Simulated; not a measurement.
All-electron card of NbB2

```
Nb B
1.0
     3.11000    0.00000    0.00000
    -1.55500    2.69334    0.00000
     0.00000    0.00000    3.27000
Nb B
1 2
Direct
  0.00000 0.00000 0.00000
  0.33333 0.66667 0.50000
  0.66667 0.33333 0.50000
```

Atom numbers follow the list: Nb1, B2, B3.

Conventional cell: a = 3.110 Å, b = 3.110 Å, c = 3.270 Å, α = 90.00°, β = 90.00°, γ = 120.00°. Around Nb (atom 1) lie 12 B at 2.43 Å. B (atom 2) is surrounded by 3 B at 1.80 Å.

The cell comes from COD entry 1510778, which wasn't checked; take it as a given geometry.

Spin polarisation is left out, and whether a magnetic state lies lower isn't shown here.

Levels of theory: DFT, PBE, all-electron LAPW, scalar-relativistic; DFT, PBE, PAW with the program's default frozen-core files, scalar-relativistic.

For LAPW: a Γ-centred 15×15×13 k mesh, Fermi–Dirac smearing of 0.08 eV, basis error target 1 meV/atom, no spin polarisation. PAW takes a cutoff of 420 eV at this cell. The runs share mesh, smearing and spin set-up. Values come from LAPW unless marked.

```
Pressure at this cell                                                                                                  : 4.70 GPa
Band gap                                                                                                               : none: with an odd electron count and no spin polarisation the bands can't all be full, a metal in this set-up (spin order or a larger cell could open a gap)
Stress xx, yy, zz (compression positive)                                                                               : 3.00, 3.00, 8.10 GPa
Density of states at the Fermi level (0.2 eV bin)                                                                      : 0.96 states/eV per cell
Löwdin charges (with 0.03 e of the cell spilling out of the atomic basis, so their sizes and signs hang on that basis) : Nb1 0.62, B2 -0.29 e
Bader charges (from the PAW run)                                                                                       : Nb1 +1.34, B2 -0.67 e
Volume per atom                                                                                                        : 9.13 Å³
```

Timing: of two timed runs behind this (inputs of 3 atoms), the shorter needed 22 s of wall time and the longer 32 s, on one thread of Intel Xeon Platinum 8488C (Sapphire Rapids). Launch command: `dft run input.yaml --threads 1 --pin off --max-ram 4096MiB --backend cpu --events-out ev --progress --plain --runs-dir out`. The hosts were shared, so the times are rough. The program was a development build.
